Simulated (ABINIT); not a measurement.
Set up this calculation in ABINIT 10.8.3 (patched build), as the native input.

- Task: band structure
- Functional: BP86
- Potentials or basis: JTH PAW PBE v2.0
- Cutoff: 463 eV
- k mesh: 7 × 7 × 7
- Occupations: fermi-dirac, width 0.05 eV
- Spin: no spin polarisation
- Fine-grid cutoff: 925.187 eV
- Exchange and correlation inside the PAW spheres: full angular mesh (pawxcdev 0, this build's default; the released program takes 1)

The system is TlBr.

```xyz
2
Lattice="3.9800 0.0000 0.0000 0.0000 3.9800 0.0000 0.0000 0.0000 3.9800" Properties=species:S:1:pos:R:3 pbc="T T T"
Tl    0.0000    0.0000    0.0000
Br    1.9900    1.9900    1.9900
```

These files were run (other wordings do the same):

run.abi

```
# Datasets: ground state, then fixed potential
ndtset 2

# Pseudopotentials
pp_dirpath "./"
pseudos "Tl.GGA_PBE-JTH.xml, Br.GGA_PBE-JTH.xml"

# Structure
acell 7.521109976 7.521109976 7.521109976
rprim
     1.0000000000     0.0000000000     0.0000000000
     0.0000000000     1.0000000000     0.0000000000
     0.0000000000     0.0000000000     1.0000000000
ntypat 2
znucl 81 35
natom 2
typat 1 2
xred
     0.0000000000     0.0000000000     0.0000000000
     0.5000000000     0.5000000000     0.5000000000

# Plane-wave basis
ecut 17.0
pawecutdg 34.0

# Exchange and correlation
ixc -106132

# Bands and occupations
occopt 3
tsmear 0.00183747

# SCF cycle
nstep 100

# Output
iomode 3
prtwf 0
prteig 0
prtebands 0
prtden1 1

# Dataset 1
kptopt1 1
ngkpt1 7 7 7
nshiftk1 1
shiftk1 0.0 0.0 0.0
nband1 14
tolvrs1 1.0e-9

# Dataset 2: bands along G-X-M-G-R-X
iscf2 -2
getden2 1
nband2 18
nbdbuf2 2
tolwfr2 1.0e-12
kptopt2 -5
ndivsm2 8
prteig2 1
prtvol2 -3
kptbounds2
     0.0000000000     0.0000000000     0.0000000000
     0.0000000000     0.5000000000     0.0000000000
     0.5000000000     0.5000000000     0.0000000000
     0.0000000000     0.0000000000     0.0000000000
     0.5000000000     0.5000000000     0.5000000000
     0.0000000000     0.5000000000     0.0000000000
```

Potentials or basis: JTH PAW PBE v2.0.

Run with:

```sh
$ abinit run.abi > log 2>&1
```

Results of the run:

| Quantity | Value |
| --- | --- |
| Band gap on the k mesh | 2.31 eV, direct |
| Valence electrons inside the program's atomic spheres | Tl 10.68; Br 4.94 |

Caveat: spin-orbit coupling is left out, which as a rule narrows the gap of such compounds by several tenths of an eV; an odd mesh through Γ misses points on the zone boundary, where band edges often lie.

Run time: 49 s on 1 thread of Arm Neoverse V1, with other jobs on the host, peak memory 0.13 GiB.
